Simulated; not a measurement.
**LDA, PBE, PBEsol and r²SCAN on ThTe**

```
Th Te
1.0
     3.82700    0.00000    0.00000
     0.00000    3.82700    0.00000
     0.00000    0.00000    3.82700
Th Te
1 1
Direct
  0.00000 0.00000 0.00000
  0.50000 0.50000 0.50000
```

Atoms are numbered in the order listed.

The cell is COD entry 9008792, as deposited and not checked against the literature; nothing was relaxed.

Spin–orbit coupling is left out, though it moves levels of the heavy atoms by tenths of an eV or more.

One fixed cell is solved with several functionals by full-potential LAPW, scalar-relativistically. A positive pressure means that the functional wants a larger cell.

Sampling and basis: a Γ-centred 9×9×9 k mesh, Fermi–Dirac smearing of 0.05 eV, basis error target 0.5 meV/atom, no spin polarisation.

```
setting  P (GPa)  lowest level at Γ above −25 eV, from the valence-band top or, without a gap, the Fermi level (eV)
    PBE     1.89                                                                                             -17.77
    LDA        ?                                                                                             -17.79
 PBEsol        ?                                                                                             -17.74
 r²SCAN     2.70                                                                                             -18.54
```

(1) Fill in "P (GPa)" for the row "PBEsol".

(2) What belongs in the row "LDA", column "P (GPa)"?

## Answers

(1) -1.82.

(2) -3.32.

Time and hardware: 4 timed runs behind this (inputs of 2 atoms) took 10 to 31 s of wall time each, on one thread (processor not recorded). The program was a development build.
